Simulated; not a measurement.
Crystal: NbW.

```
CELL_PARAMETERS angstrom
1.61743 -2.27363 0.00000
1.61743 2.27363 0.00000
0.00000 0.00000 4.59849
ATOMIC_POSITIONS crystal
W 0.50000 0.50000 0.50000
Nb 0.00000 0.00000 0.00000
```

The cell comes from a database or a generator and needn't be the stable form of this composition.

Base run:

| Quantity | Value |
| --- | --- |
| Program | unnamed code |
| Functional | PBEsol |
| Potentials or basis | all-electron PAW datasets made for the crystal |
| Cutoff | 440 eV |
| Density cutoff | 1760 eV |
| k mesh | 10 × 10 × 6 |
| Occupations | fermi-dirac, width 0.05 eV |
| Spin | no spin polarisation |

Its results: pressure -6.7 GPa.

Q: After a change of settings the same cell gave: pressure 0.6 GPa. Which change was it?
A. potentials or basis from all-electron PAW datasets made for the crystal to all-electron LAPW, non-relativistic; cutoff from 440 eV to 268 eV; density cutoff from 1760 eV to 1072 eV
B. potentials or basis from all-electron PAW datasets made for the crystal to all-electron LAPW, inner shells corrected to Dirac's equation; cutoff from 440 eV to 273 eV; density cutoff from 1760 eV to 1091 eV
C. functional from PBEsol to LDA; potentials or basis from all-electron PAW datasets made for the crystal to all-electron LAPW, scalar-relativistic; cutoff from 440 eV to 273 eV; density cutoff from 1760 eV to 1091 eV
D. potentials or basis from all-electron PAW datasets made for the crystal to all-electron LAPW, scalar-relativistic; cutoff from 440 eV to 273 eV; density cutoff from 1760 eV to 1091 eV

A: A.

Caveats: relativity is left out, which matters for the heavier elements (some runs).

Not every run made on this cell is shown here.

Wall times with 2 atoms in the input: LDA band structure, 1.7 min; PBEsol band structure (5 runs), 74 s to 2.1 min each. They ran on one thread of Arm Neoverse N1 or Intel Xeon at 2.5 GHz (Skylake/Cascade Lake). Launch command: `dft run input.yaml --threads 1 --pin off --max-ram 3072MiB --backend cpu --events-out ev --progress --plain --runs-dir out`. Each time covers all that its run computed. The hosts were shared, so the times are rough. The program was a development build.
